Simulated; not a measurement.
**BiBrO: reading a single point**

```yaml
crystal:
  lattice:
    - [3.94716, 0.00000, 0.00000]
    - [0.00000, 3.94716, 0.00000]
    - [0.00000, 0.00000, 8.16618]
  atoms:
    - { symbol: Bi, position: [0.00000, 0.50000, 0.15300] }
    - { symbol: Bi, position: [0.50000, 0.00000, 0.84700] }
    - { symbol: O, position: [0.00000, 0.00000, 0.00000] }
    - { symbol: O, position: [0.50000, 0.50000, 0.00000] }
    - { symbol: Br, position: [0.00000, 0.50000, 0.65000] }
    - { symbol: Br, position: [0.50000, 0.00000, 0.35000] }
```

Level: PBE, no spin polarisation; 420 eV; 7×7×3 Γ-centred mesh; fermi-dirac occupations (width 0.1 eV); the program, fixed geometry.

**Electronic structure.** The gap is 2.17 eV, indirect (the least direct gap found is 2.35 eV). A semilocal functional usually gives too small a gap.
**Contacts.** Bi–O at 2.34 Å: least valence density 0.45 e/Å³ and ELF 0.23 there. Br–Bi at 3.22 Å: least valence density 0.16 e/Å³ and ELF 0.20 there. Br–O at 3.47 Å: least valence density 0.07 e/Å³ and ELF 0.05 there, a closed-shell (ionic or weak) contact. These are pseudo-fields; inside the PAW spheres they differ from the all-electron ones.
**Stress.** The pressure is 1.6 GPa (compression positive), so with the atoms held at these fractions the cell would first expand.
**Forces.** The largest is on Bi2 (and as large on other atoms): 0.29 eV/Å, components (0.00, 0.00, -0.29). It makes 122° with the line to a nearest neighbour, O3 at 2.34 Å.
**Charges.** Bader charges in e: Bi +1.78, Br -0.60, O -1.18. In the mean Bi gives up most and O takes most.
**Formation energy.** -1.11 eV an atom against the elements' usual phases (free molecules for gases, crystals otherwise, with no correction for O₂ or N₂), so it is bound against them; other compounds may still compete. Relaxing would lower it.
**Band edges.** Within 0.7 eV of the edges, the states project mainly on Br p (76 %) and O p (15 %) below the gap and on Bi p (74 %) above it.

Origin: a database entry at a rescaled volume. Caveats: no spin-orbit coupling, which can shift this gap by tenths of an eV.

Cost: the run behind this (6 atoms in its input) took 30 s (wall time) on one thread (processor not recorded). The program was a development build.
